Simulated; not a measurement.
A series in volume per atom on LaTe

Results calculated with an electronic-structure code, not measured. Periodic Kohn-Sham DFT of a crystal at fixed atoms; pressure and stress are positive in compression; the energy is the free energy less that of spherical unpolarised free atoms; site moments are those in the method's own spheres, positive along +z.

Cell of the first row (space group Fm-3m, No. 225):
```
CELL_PARAMETERS angstrom
0.00000 3.14600 3.14600
3.14600 0.00000 3.14600
3.14600 3.14600 0.00000
ATOMIC_POSITIONS crystal
La 0.00000 0.00000 0.00000
Te 0.50000 0.50000 0.50000
```

Settings of every row: method all-electron LAPW; functional PBE; relativity scalar; k mesh 11x11x11; filling fermi-dirac; smearing width 0.03 eV; basis error target 0.5 meV/atom; nucleus gaussian.

Atom start moment: 0 on all atoms.

Limits: no spin-orbit coupling on heavy atoms.

| row | volume per atom (Å³) | pressure (GPa) | energy less free atoms (eV/atom) |
| --- | --- | --- | --- |
| 1 | 31.137 | 6.218 | -5.5253 |
| 2 | 32.114 | ? | ? |
| 3 | 33.107 | 1.808 | -5.5732 |
| 4 | 34.1 | 0.066 | -5.5788 |
| 5 | 35.094 | -1.416 | -5.5745 |

Question: what pressure and energy less free atoms should row 2 give?

Worked fit of pressure. Take u = (V_r/V)^(2/3) − 1 with V_r = 33.603 Å³ an atom, which is twice the finite (Eulerian) strain; such expansions in the strain, on which the Birch-Murnaghan equation of state is built, carry the rest volume and the bulk modulus. The shown rows have u = 0.05213, 0.00996, -0.00974, -0.02853. Least squares give pressure = 0.902 + 88.558 × u + 257.3 × u² GPa; a straight line predicts inner rows, each left out in turn, worse (root mean square 0.26 against 0.0044 GPa). The rows lie off it by 0.000, -0.002, 0.002, -0.001. The pressure vanishes at u = -0.0105, or V = 34.14 Å³ an atom, and there the bulk modulus at fixed shape and fractions is B = −V dP/dV = (2/3)(1 + u) dP/du = 54.9 GPa. The withheld row has u = 0.03068, so the fit gives 0.902 + 88.558 × (0.03068) + 257.3 × (0.03068)² = 3.861 GPa.

The calculation gave 3.855 GPa. The fit lies 0.006 GPa (0.079 % of the column's range) above it; its largest miss of a shown row is 0.002 GPa.

Worked fit of energy less free atoms. Take u = (V_r/V)^(2/3) − 1 with V_r = 33.603 Å³ an atom, which is twice the finite (Eulerian) strain; such expansions in the strain, on which the Birch-Murnaghan equation of state is built, carry the rest volume and the bulk modulus. The shown rows have u = 0.05213, 0.00996, -0.00974, -0.02853. Least squares give energy less free atoms = −5.57737 + 0.2877 × u + 13.638 × u² eV/atom; a straight line predicts inner rows, each left out in turn, worse (root mean square 0.014 against 0.00015 eV/atom). The rows lie off it by 0.0000, 0.0000, 0.0001, 0.0000. Its lowest point lies at u = -0.0105, or V = 34.14 Å³ an atom, and the curvature there gives the bulk modulus at fixed shape and fractions, B = (4/9)(1 + u)² E″(u)/V = 55.7 GPa. The withheld row has u = 0.03068, so the fit gives −5.57737 + 0.2877 × (0.03068) + 13.638 × (0.03068)² = -5.5557 eV/atom.

The calculation gave -5.5558 eV/atom. The fit lies 0.0001 eV/atom (0.19 % of the column's range) above it, one unit of the last digit.

Time and hardware: 5 timed runs behind this (inputs of 2 atoms) took 17 to 24 s of wall time each (median 18 s), on one thread (processor not recorded). The program was a development build.
